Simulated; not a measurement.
NF3 on the (110) surface of GaAs, space group F-43m (No. 216) (top face towards +c; held atoms: 1, 2, 3, 4, 5, 6, 7, 8), one molecule per 45.6 Å². Starting structure (random tilt, lowest atom F over a bridge Ga-As site; the molecule's atoms stand last):

```yaml
crystal:
  lattice:
    - [8.02671, 0.00000, 0.00000]
    - [0.00000, 5.67574, 0.00000]
    - [0.00000, 0.00000, 25.57773]
  atoms:
    - { symbol: Ga, position: [0.25000, 0.50000, 0.31277] }
    - { symbol: Ga, position: [0.75000, 0.50000, 0.31277] }
    - { symbol: As, position: [0.50000, 0.25000, 0.31277] }
    - { symbol: As, position: [0.00000, 0.25000, 0.31277] }
    - { symbol: Ga, position: [0.50000, 0.00000, 0.39123] }
    - { symbol: Ga, position: [0.00000, 0.00000, 0.39123] }
    - { symbol: As, position: [0.75000, 0.75000, 0.39123] }
    - { symbol: As, position: [0.25000, 0.75000, 0.39123] }
    - { symbol: Ga, position: [0.75000, 0.50485, 0.47458] }
    - { symbol: Ga, position: [0.25000, 0.50485, 0.47458] }
    - { symbol: As, position: [0.00000, 0.25545, 0.47029] }
    - { symbol: As, position: [0.50000, 0.25545, 0.47029] }
    - { symbol: Ga, position: [0.00000, 0.93837, 0.53363] }
    - { symbol: Ga, position: [0.50000, 0.93837, 0.53363] }
    - { symbol: As, position: [0.25000, 0.72216, 0.55883] }
    - { symbol: As, position: [0.75000, 0.72216, 0.55883] }
    - { symbol: F, position: [0.62500, 0.83027, 0.63467] }
    - { symbol: N, position: [0.68053, 0.77880, 0.68319] }
    - { symbol: F, position: [0.61810, 0.56498, 0.69557] }
    - { symbol: F, position: [0.84741, 0.75315, 0.67956] }
```

Level of theory: DFT PBE+D3(BJ), scalar-relativistic, plane waves, PAW. Cutoff 420 eV; k points 2×3×1 on the computed 20-atom cell (Γ-centred); Gaussian smearing, width 0.05 eV; no spin polarisation. A dipole correction removes the field between periodic images along c.

E_ads is per molecule, from the clean relaxed slab and the free relaxed molecule; negative means bound; no zero-point or thermal terms, forces under 0.04 eV/Å, and the free molecule is spin-polarised where open-shell. Heights count from the highest slab atom.

(1) What does it relax to?

Each end is the local minimum that its start leads to.

Results:

(1) E_ads = -0.10 eV; the molecule stays whole. Final structure after 19 steps:

```yaml
crystal:
  lattice:
    - [8.02671, 0.00000, 0.00000]
    - [0.00000, 5.67574, 0.00000]
    - [0.00000, 0.00000, 25.57773]
  atoms:
    - { symbol: Ga, position: [0.25000, 0.50000, 0.31277] }
    - { symbol: Ga, position: [0.75000, 0.50000, 0.31277] }
    - { symbol: As, position: [0.50000, 0.25000, 0.31277] }
    - { symbol: As, position: [0.00000, 0.25000, 0.31277] }
    - { symbol: Ga, position: [0.50000, 0.00000, 0.39123] }
    - { symbol: Ga, position: [0.00000, 0.00000, 0.39123] }
    - { symbol: As, position: [0.75000, 0.75000, 0.39123] }
    - { symbol: As, position: [0.25000, 0.75000, 0.39123] }
    - { symbol: Ga, position: [0.74999, 0.50508, 0.47457] }
    - { symbol: Ga, position: [0.25013, 0.50525, 0.47463] }
    - { symbol: As, position: [0.00009, 0.25601, 0.47014] }
    - { symbol: As, position: [0.50004, 0.25566, 0.47020] }
    - { symbol: Ga, position: [0.00018, 0.93881, 0.53342] }
    - { symbol: Ga, position: [0.50022, 0.93833, 0.53351] }
    - { symbol: As, position: [0.24994, 0.72268, 0.55879] }
    - { symbol: As, position: [0.75047, 0.72242, 0.55869] }
    - { symbol: F, position: [0.48163, 0.05625, 0.67178] }
    - { symbol: N, position: [0.53613, 0.89619, 0.71006] }
    - { symbol: F, position: [0.49684, 0.68012, 0.68718] }
    - { symbol: F, position: [0.70902, 0.90512, 0.70362] }
```

Wall-clock times, where recorded: PBE+D3(BJ) cell relaxation (2 atoms), 5.2 s; PBE+D3(BJ) single point (3 runs, 4 to 20 atoms), 2.9 to 34 s each; PBE+D3(BJ) relaxation (4 runs, 16 to 20 atoms), 1.7 to 16 min each. They ran on 4 threads of various Arm Neoverse and Intel Xeon processors. Launch command: `dft run input.yaml --threads 4 --pin off --max-ram 10240MiB --backend cpu --events-out ev --progress --plain --runs-dir out`. This isn't a like-for-like benchmark. The hosts were shared, and the program was a development build.
